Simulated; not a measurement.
A crystal relaxed with r2SCAN+rVV10 has space group R-3:H (No. 148) and a = 7.345 Å, c = 7.402 Å.

```csv
atom,site,x,y,z
Tl,3a,0.0000,0.0000,0.0000
Xx,3b,0.0000,0.0000,0.5000
F,18f,0.0533,0.2138,0.6371
```

With r2SCAN the valence top lies at k = (0.214, -0.464, -0.297) and the conduction bottom at L, 5.24 eV higher; the smallest vertical gap, at L, is 5.35 eV. With HSE06 the valence top lies at k = (0.214, -0.464, -0.297) and the conduction bottom at L, 6.05 eV higher; the smallest vertical gap, at L, is 6.17 eV. With PBE0 the valence top lies at k = (0.214, -0.464, -0.297) and the conduction bottom at L, 6.79 eV higher; the smallest vertical gap, at L, is 6.92 eV. Meshes: r2SCAN 6×6×6, HSE06 4×4×4, PBE0 4×4×4. r2SCAN's ε∞ is 2.4 along x and y, 2.5 along z.

Task: Which element is Xx?
A. Bi
B. Sb
C. P
D. As

Result: D. Xx is As: an 8-atom cell of TlAsF6 (R-3) from a materials database. Tl is surrounded by 12 F at 2.92–3.04 Å; As is surrounded by 6 F at 1.74 Å; F is surrounded by 1 As at 1.74 Å and 2 Tl at 2.92–3.04 Å.

The values are computed, spin-unpolarised, and not measurements.

Spin-orbit coupling is left out, which matters wherever the heavy atoms make up the band edges.

Where an edge lies off the special points, it is a point of the mesh or the k point where a search put PBE's edge or least direct gap, reused for the other functionals, whose own edges may lie a little apart.

Coordinates of k points refer to the reciprocal vectors of the primitive cell of the runs.

The meshes of the hybrids are coarse, so their gaps aren't converged to the digits shown.

Timing: 7 timed runs behind this (inputs of 8 atoms) took 4.3 to 70 s of wall time each (median 42 s), on 4 threads of Arm Neoverse V2. Of these: PBE band structure, 4.3 s; r2SCAN single point, 6.1 s; r2SCAN+rVV10 relaxation, 42 s; HSE06 single point, 68 s; PBE0 single point, 70 s. The times give a sense of scale, and aren't a controlled comparison. The hosts were shared, so the times are rough. The program was a development build.
